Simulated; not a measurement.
## RhTe: how the axes shrink under pressure

RhTe, P6_3/mmc, a = 4.007 Å, c = 5.604 Å. The structure is a COD entry; whether it is the stable form wasn't checked. The program: PBEsol, PAW, 420 eV, Γ-centred 12×12×8 mesh on 4 atoms, Gaussian smearing 0.10 eV; no spin polarisation. Cell and atoms are relaxed at each pressure, and no other structure is tried, so the rows at high pressure may lie past a change of phase. y = 100 ln(c/c0) with c0 = 5.6037 Å, so nearly a change in per cent. The pressures are the targets, met within 0.03 GPa.

```
P (GPa) y  100 ln(a/a0)
   -2.0      ?             ?
    0.0   0.00          0.00
    2.0  -0.40         -0.46
    5.0  -0.96         -1.11
   10.0  -1.78         -2.08
   20.0  -3.15         -3.71
   40.0  -5.24         -6.22
```

**Question.** Fit y = c1 P + c2 P² to the other rows, give the linear compressibility along c, and predict the missing y.

**Answer.** Least squares on the rows shown. y = −0.1894 P + 0.001466 P². The linear compressibility along c is −c1/100 = 1.89 per TPa, against 2.21 along a from the same fit to the last column (its missing entry is 0.52): the crystal is softer along a at low pressure. The runs next to zero pressure give 2.05 and 2.44, so a parabola over the whole range misstates the start. With a term in P³ added, the coefficient of P becomes -0.2048, 8 % more, which shows how far this figure hangs on the form. At P = -2.0 the fit asked for gives 0.38. The run gave 0.42, so the fit is 0.04 too low, within twice the rms miss on the fitted rows (0.04).

Run times: 7 of the runs behind this (inputs of 4 atoms) took 44 to 80 s of wall time each (median 47 s), on one thread of Arm Neoverse V1 or Intel Xeon Platinum 8259CL (Skylake/Cascade Lake). For example: PBEsol cell relaxation, 80 s. Launch command: `dft run input.yaml --threads 1 --pin off --max-ram 2560MiB --backend cpu --events-out ev --progress --plain --runs-dir out`. The hosts were shared with other jobs. The program was a development build.
